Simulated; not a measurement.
**Point defect: Mn on a Li site in LiBr**

All numbers below come from DFT PBE, scalar-relativistic, plane waves, PAW. (420 eV cutoff, 2×2×2 k-mesh, shifted by half a step, Gaussian smearing of 0.01 eV, collinear spin)

Host crystal, relaxed:

```
Li Br
1.0
     0.00000    2.75445    2.75445
     2.75445    0.00000    2.75445
     2.75445    2.75445    0.00000
Li Br
1 1
Direct
  0.00000 0.00000 0.00000
  0.50000 0.50000 0.50000
```

Supercell of 32 atoms, rows in host cell vectors: -3 1 1; 1 1 -3; 1 -3 1. Atoms relax at the host's cell, keeping the symmetry that the supercell leaves at the site. The cell is small, so energies carry finite-size errors of tenths of an eV. The host's Kohn–Sham gap is 4.91 eV. Atoms are taken from and returned to the elements' standard states. Charged cells are corrected for image charges with the computed static dielectric tensor (mean 17.6) and aligned with the host's potential at far atoms (alignment terms reach 0.39 eV; the program doubts the alignment in some charges, where it is up to 0.39 eV). No band-filling term is added, and the Fermi level counts from the host's valence band top.

Defect: Mn on a Li site at (0.000, 0.000, 0.000) of the host cell.

Task: What is the formation energy of the neutral defect?

Result: 4.27 eV.

Task: Does the neutral defect carry a moment, and how do its surroundings relax?

Result: It changes the cell's moment by 4.00 μB. The nearest neighbours before are 6 Br at 2.75 Å; after relaxation the atoms near the site are 6 Br at 2.75 Å; the largest move is 0.00 Å.

Task: Charges +1, 0, -1 were computed. Which is stable where in the gap?

Result: Among the charges computed the stable one is +1 at the valence band top, changing to 0 at 4.02 eV. In charge -1 the extra carrier would gain by moving to a band edge of the host, so it isn't bound in the gap. In charge 0, -1 the cell has partly filled bands: a level of the defect may be part filled, the carrier may sit in the host's bands, or levels may cross between the k points, so transitions that involve it are doubtful. Levels between neighbouring charges: (+1/0) 4.02 eV, (0/-1) 5.01 eV.

Run times: 7 of the runs behind this took 3.3 to 96 s of wall time each (median 31 s), on 1 to 10 threads of various Arm Neoverse and Intel Xeon processors (where recorded). Of these: PBE single point, 4.2 s on 4 threads; PBE relaxation (3 runs), 31 to 64 s each on 4 threads. Launch command of the longest: `dft run input.yaml --threads 10 --pin off --max-ram 40960MiB --backend cpu --events-out ev --progress --plain --runs-dir out`. This isn't a like-for-like benchmark. Some machines were shared with other jobs. The program was a development build.
